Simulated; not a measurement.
# Magnetic orders of Ni$_{3}$Pt

Level of theory: DFT PBE, scalar-relativistic, plane waves, PAW.

```xyz
4
Lattice="3.6246 0.0000 0.0000 0.0000 3.6246 0.0000 0.0000 0.0000 3.6246" Properties=species:S:1:pos:R:3 pbc="T T T"
Ni    1.8123    0.0000    1.8123
Ni    0.0000    1.8123    1.8123
Ni    1.8123    1.8123    0.0000
Pt    0.0000    0.0000    0.0000
```

```
plane-wave cutoff                               : 420 eV
Γ-centred k-mesh                                : 12×12×12
occupation rule                                 : Gaussian smearing, 0.1 eV
list of starting moments (μB, in atom order)    : 2 2 2 1
check for lower electronic states after the SCF : off
```

All runs keep this geometry, which isn't relaxed for the lowest state (largest force there 0.000 eV/Å, pressure 5.7 GPa) and needn't be a stable compound; relaxing each order can shift differences of a few meV. Signs run over the atoms with starting moments. A propagation vector, in units of the reciprocal vectors, doubles the cell, which takes an equally dense mesh. The large starts are 3.5 3.5 3.5 2.5 μB. The small starts are 0.5 0.5 0.5 0.5 μB. Spin–orbit coupling is left out, which for heavy magnetic ions can matter as much as these differences. Site moments are spin moments in atom-centred spheres that scale with the neighbour distance. The states are those that the runs reached from these starts; a lower one can exist.

Question: Starts tried: no spin; ferromagnetic; large parallel starting moments; ferrimagnetic in the cell, signs ++--; ferrimagnetic in the cell, signs ++-+; ferrimagnetic in the cell, signs +++-; antiferromagnetic, doubled cell, propagation vector (0, 0, 1/2); antiferromagnetic, doubled cell, propagation vector (0, 1/2, 1/2); antiferromagnetic, doubled cell, propagation vector (1/2, 1/2, 1/2); small parallel starting moments. Which state comes out lowest, and what are the moments?

Answer: The lowest state is ferromagnetic, reached from the start “ferromagnetic” and the start “large parallel starting moments” and the start “ferrimagnetic in the cell, signs ++--” and the start “ferrimagnetic in the cell, signs ++-+” and the start “ferrimagnetic in the cell, signs +++-” and the start “small parallel starting moments”, with site moments (μB) Ni +0.73 (×3), Pt +0.35.

| start | ends | energy above lowest (meV/atom) | site moments (μB) | gap on mesh (eV) | P (GPa) |
| --- | --- | --- | --- | --- | --- |
| no spin | non-magnetic | 31.2 | none over 0.05 | metal | 3.6 |
| ferromagnetic | ferromagnetic | 0.00 | Ni +0.73 (×3), Pt +0.35 | metal | 5.7 |
| large parallel starting moments | ferromagnetic | 0.00 | Ni +0.73 (×3), Pt +0.35 | metal | 5.7 |
| ferrimagnetic in the cell, signs ++-- | ferromagnetic | 0.00 | Ni +0.73 (×3), Pt +0.35 | metal | 5.7 |
| ferrimagnetic in the cell, signs ++-+ | ferromagnetic | 0.00 | Ni +0.73 (×3), Pt +0.35 | metal | 5.7 |
| ferrimagnetic in the cell, signs +++- | ferromagnetic | 0.00 | Ni +0.73 (×3), Pt +0.35 | metal | 5.7 |
| antiferromagnetic, doubled cell, propagation vector (0, 0, 1/2) | antiferromagnetic | 30.5 | Ni +0.23 (×2), Ni -0.23 (×2) | metal | 3.8 |
| antiferromagnetic, doubled cell, propagation vector (0, 1/2, 1/2) | non-magnetic | 31.2 | none over 0.05 | metal | 3.6 |
| antiferromagnetic, doubled cell, propagation vector (1/2, 1/2, 1/2) | antiferromagnetic | 30.0 | Ni +0.28 (×3), Ni -0.28 (×3) | metal | 4.0 |
| small parallel starting moments | ferromagnetic | 0.00 | Ni +0.73 (×3), Pt +0.35 | metal | 5.7 |

Time and hardware: 10 timed runs behind this (PBE single point; inputs of 4 to 8 atoms) took 8.7 s to 8.7 min of wall time each (median 83 s), on 2 threads (processor not recorded). The program was a development build.
